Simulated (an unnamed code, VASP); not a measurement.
**HgS: VASP beside the unnamed code**

```xyz
2
Lattice="0.0000 2.9259 2.9259 2.9259 0.0000 2.9259 2.9259 2.9259 0.0000" Properties=species:S:1:pos:R:3 pbc="T T T"
Hg    0.0000    0.0000    0.0000
S     4.3888    4.3888    4.3888
```

Measurements of this composition are mostly on another form, of space group No. 152.

Alike in both runs: task single point; functional PBE; k mesh 8 × 8 × 8; occupations gaussian, width 0.021 eV; no spin polarisation.

|  | VASP | unnamed code |
| --- | --- | --- |
| version | VASP 6.6.1 | unnamed code |
| potentials or method | VASP PAW PBE potentials, release 64 (Hg, S) | unnamed-code PAW |
| plane-wave cutoff (eV) | 520 | 420 |
| valence electrons in the cell | 18 | 26 |

|  | VASP | unnamed code | unnamed code less VASP |
| --- | --- | --- | --- |
| gap on the k mesh at the Fermi level (eV) | none | none | - |
| pressure (GPa) | 4.6 | 4.3 | -0.33 |

A gap of «none» marks a metal or a gap that the smearing closes. The functional is the same, so the differences come from potentials, cutoffs and numerics. The two sets of potentials don't hold the same shells in valence.

The runs have no spin-orbit coupling, so splittings on Hg are missing.

How long it took:

|  | VASP | unnamed code |
| --- | --- | --- |
| wall time | not given | 2.1 s |
| run on | 1 core | 2 threads |
| processor | Intel Xeon Platinum 8375C (Ice Lake) | Intel Xeon at 2.5 GHz (Skylake/Cascade Lake) |
| launch command | `mpirun -np 1 vasp_std > vasp.out` | `dft run input.yaml --threads 2 --pin off --max-ram 5632MiB --backend cpu --events-out ev --progress --plain --runs-dir out` |

Each run was timed once on a shared host, so it is rough. A run may also have computed things that aren't shown. The unnamed code was a development build.
